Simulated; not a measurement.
## ScGa3: convergence with k mesh

ScGa3:

```xyz
4
Lattice="4.0950 0.0000 0.0000 0.0000 4.0950 0.0000 0.0000 0.0000 4.0950" Properties=species:S:1:pos:R:3 pbc="T T T"
Ga    2.0289    2.0293   -0.0213
Ga    2.0873    0.0008    2.0521
Ga    0.0334    2.0367    2.0680
Sc   -0.0137   -0.0095    0.0338
```

The cell isn't the ideal one: atoms moved at random, drawn with an rms of 0.05 Å.

* Program: an electronic-structure code
* Task: convergence study
* Functional: r2SCAN
* Potentials or basis: JTH PAW
* Cutoff: 3600 eV (not typed: the program's choice for these potentials)
* k mesh: 2 × 2 × 2
* Occupations: cold, width 0.05 eV
* Spin: no spin polarisation

These are the settings of the first run; the series varies k mesh, with any setting tied to it.

Hardware: 2 threads of Arm Neoverse V2, on a shared host.

```csv
k mesh,"energy less the tightest run, at zero smearing (meV/atom)",pressure (GPa),largest force (eV/Å),SCF cycles,CPU time (s),peak memory (GiB)
2 × 2 × 2,162.99,2.38,0.336,10,100,3.4
3 × 3 × 3,58.64,-1.77,0.229,8,150,3.1
4 × 4 × 4,7.91,0.46,0.264,9,320,3.5
5 × 5 × 5,4.70,-1.35,0.245,8,550,4.1
6 × 6 × 6,0.00,-0.73,0.253,8,950,4.8
7 × 7 × 7,timed out after 310 s,-,-,-,-,-
```

Not settled before the last step: the energy (to 1 meV/atom), the pressure (to 0.1 GPa), the largest force (to 0.005 eV/Å). Meshes of other sizes hit other points, so gaps and Fermi surfaces needn't settle smoothly. The tightest run that finished is the yardstick and may itself not be fully converged.
